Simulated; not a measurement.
Before relaxation, SiF2 put at a top Al site (Al, Fm-3m (No. 225), (1 0 0) face):

```
CELL_PARAMETERS angstrom
5.63242 0.00000 0.00000
0.00000 5.63242 0.00000
0.00000 0.00000 25.96530
ATOMIC_POSITIONS crystal
Al 0.25000 0.25000 0.32736
Al 0.25000 0.75000 0.32736
Al 0.75000 0.25000 0.32736
Al 0.75000 0.75000 0.32736
Al 0.50000 0.50000 0.40405
Al 0.50000 0.00000 0.40405
Al 0.00000 0.50000 0.40405
Al 0.00000 0.00000 0.40405
Al 0.75000 0.75000 0.48395
Al 0.75000 0.25000 0.48395
Al 0.25000 0.75000 0.48395
Al 0.25000 0.25000 0.48395
Al 0.00000 0.00000 0.56343
Al 0.00000 0.50000 0.56343
Al 0.50000 0.00000 0.56343
Al 0.50000 0.50000 0.56343
Si 0.00000 0.00000 0.65278
F 0.03277 0.22285 0.69096
F 0.96723 0.77715 0.69096
```

The calculation used DFT PBE+D3(BJ), scalar-relativistic, plane waves, PAW. Cutoff 420 eV; k points 5×5×1 on the computed 19-atom cell (Γ-centred); Gaussian smearing, width 0.10 eV; no spin polarisation. The cell repeats along c with a dipole correction in the vacuum.

Atoms 1, 2, 3, 4, 5, 6, 7, 8 (counted from 1) are held. The cell is fixed. Force threshold 0.03 eV/Å.

| step | E − E_final (eV) | largest force (eV/Å) |
| --- | --- | --- |
| 1 | 0.096 | 0.877 |
| 2 | 0.012 | 0.210 |
| 3 | 0.005 | 0.064 |
| 4 | 0.006 | 0.549 |
| 5 | 0.001 | 0.037 |
| 6 | 0.000 | 0.026 |
| 7 | 0.000 | 0.059 |
| 8 | 0.000 | 0.019 |
| 9 | 0.000 | 0.018 |

Q: What is the final structure?

A:
```yaml
crystal:
  lattice:
    - [5.63242, 0.00000, 0.00000]
    - [0.00000, 5.63242, 0.00000]
    - [0.00000, 0.00000, 25.96530]
  atoms:
    - { symbol: Al, position: [0.25000, 0.25000, 0.32736] }
    - { symbol: Al, position: [0.25000, 0.75000, 0.32736] }
    - { symbol: Al, position: [0.75000, 0.25000, 0.32736] }
    - { symbol: Al, position: [0.75000, 0.75000, 0.32736] }
    - { symbol: Al, position: [0.50000, 0.50000, 0.40405] }
    - { symbol: Al, position: [0.50000, 0.00000, 0.40405] }
    - { symbol: Al, position: [0.00000, 0.50000, 0.40405] }
    - { symbol: Al, position: [0.00000, 0.00000, 0.40405] }
    - { symbol: Al, position: [0.74454, 0.74644, 0.48451] }
    - { symbol: Al, position: [0.74448, 0.25385, 0.48450] }
    - { symbol: Al, position: [0.25552, 0.74615, 0.48450] }
    - { symbol: Al, position: [0.25546, 0.25356, 0.48451] }
    - { symbol: Al, position: [0.00000, 0.00000, 0.55532] }
    - { symbol: Al, position: [0.00000, 0.50000, 0.56344] }
    - { symbol: Al, position: [0.50000, 0.00000, 0.57104] }
    - { symbol: Al, position: [0.50000, 0.50000, 0.56598] }
    - { symbol: Si, position: [0.00000, 0.00000, 0.64669] }
    - { symbol: F, position: [0.00375, 0.22314, 0.68515] }
    - { symbol: F, position: [0.99625, 0.77686, 0.68515] }
```

The end is the local minimum or symmetric point that this start leads to. The slab is only 6.0 Å thick, so the energy isn't converged with thickness.

Spin polarisation was left out, and a magnetic state may lie lower.

Cost: 1 run of about 4.6 core-minutes, on Intel Xeon 6975P-C (Granite Rapids) (shared hosts).